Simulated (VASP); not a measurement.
Here is a VASP 6.6.1 calculation.

File INCAR:

```
ALGO = Normal
EDIFF = 1E-6
ENCUT = 520
GGA = PE
ISIF = 2
ISMEAR = 0
ISPIN = 2
LASPH = T
LCHARG = F
LMAXMIX = 4
LORBIT = 11
LREAL = F
LWAVE = F
MAGMOM = 0 4 0 0 0
NBANDS = 34
NELM = 150
PREC = Accurate
SIGMA = 0.1
```

The input KPOINTS:

```
k-points
0
Gamma
  4 4 4
```

POSCAR

```
KMnF3
1.0
    4.1826790000      0.0000000000      0.0000000000
    0.0000000000      4.1826790000      0.0000000000
    0.0000000000      0.0000000000      4.1826790000
K Mn F
1 1 3
Direct
    0.5000000000      0.5000000000      0.5000000000
    0.0000000000      0.0000000000      0.0000000000
    0.5000000000      0.0000000000      0.0000000000
    0.0000000000      0.0000000000      0.5000000000
    0.0000000000      0.5000000000      0.0000000000
```

Potentials or basis: VASP PAW PBE potentials, release 64 (K_sv, Mn_pv, F).

Launch:

```sh
$ cat potpaw_PBE.64/K_sv/POTCAR potpaw_PBE.64/Mn_pv/POTCAR potpaw_PBE.64/F/POTCAR > POTCAR
$ mpirun -np 1 vasp_std > vasp.out
```

(1) Estimate the band gap on the k mesh.

(2) What does it give for the site moments?

## Answers

(1) 1.25 eV, indirect (least direct gap 2.01 eV).

(2) K +0.00; Mn +4.57; F +0.07 μB.

Caveat: a cell with one magnetic atom can't hold antiferromagnetic order, which such compounds often take.

Timing: the PBE single point behind this (5 atoms in its input) took 23 s of wall time on one MPI rank of Intel Xeon 6975P-C (Granite Rapids). The host was shared, so the time is rough.
